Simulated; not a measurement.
Start of a relaxation, 1 CHF3 a cell, inverted, over a hollow Cd-Cd-Te site (CdTe, F-43m (No. 216), (1 1 0) face):

```xyz
17
Lattice="9.2159 0.0000 0.0000 0.0000 6.5166 0.0000 0.0000 0.0000 24.8482" Properties=species:S:1:pos:R:3 pbc="T T T"
Cd    2.3040    3.2583    8.0000
Cd    6.9119    3.2583    8.0000
Te    4.6079    1.6292    8.0000
Te    0.0000    1.6292    8.0000
Cd    4.6079    0.3641   10.5336
Cd    0.0000    0.3641   10.5336
Te    6.9119    5.2152   10.0928
Te    2.3040    5.2152   10.0928
Cd    6.9119    3.1115   11.9392
Cd    2.3040    3.1115   11.9392
Te    0.0000    1.8434   12.9046
Te    4.6079    1.8434   12.9046
F     0.0021    5.1270   16.2649
C     0.4667    5.6371   15.0679
F     0.0164    6.9341   14.9144
F     0.0000    4.8610   14.0246
H     1.5760    5.6284   15.0679
```

These are results of an electronic-structure code, DFT PBE+D3(BJ), scalar-relativistic, plane waves, PAW, not measurements. Plane waves to 420 eV, a k mesh through Γ of 2×3×1 on the computed 17-atom cell and Gaussian smearing (0.05 eV); no spin polarisation. A dipole correction removes the field between periodic images along c.

Atoms 1, 2, 3, 4 (counted from 1) are held. The cell is fixed. Force threshold 0.04 eV/Å.

(1) Where does it end?

The end is the local minimum or symmetric point that this start leads to. The slab is only 4.6 Å thick, so the energy isn't converged with thickness.

## Answers

(1) The energy falls by 1.037 eV in 40 steps, to:

```xyz
17
Lattice="9.2159 0.0000 0.0000 0.0000 6.5166 0.0000 0.0000 0.0000 24.8482" Properties=species:S:1:pos:R:3 pbc="T T T"
Cd    2.3040    3.2583    8.0000
Cd    6.9119    3.2583    8.0000
Te    4.6079    1.6292    8.0000
Te    0.0000    1.6292    8.0000
Cd    4.6119    0.3610   10.5347
Cd   -0.0026    0.3664   10.5377
Te    6.9130    5.2232   10.0802
Te    2.3040    5.2233   10.0886
Cd    6.9017    3.1491   11.9522
Cd    2.3276    3.1415   11.9472
Te    0.0058    1.8773   12.8853
Te    4.6114    1.8419   12.8995
F    -0.8943    5.0451   15.0900
C    -2.0495    5.7411   15.0468
F    -2.6348    5.6830   16.2563
F    -2.8725    5.1253   14.1493
H    -1.8671    6.7810   14.7372
```

Cost: 1 run of about 67 core-minutes, on Intel Xeon Platinum 8259CL (Skylake/Cascade Lake) (shared hosts).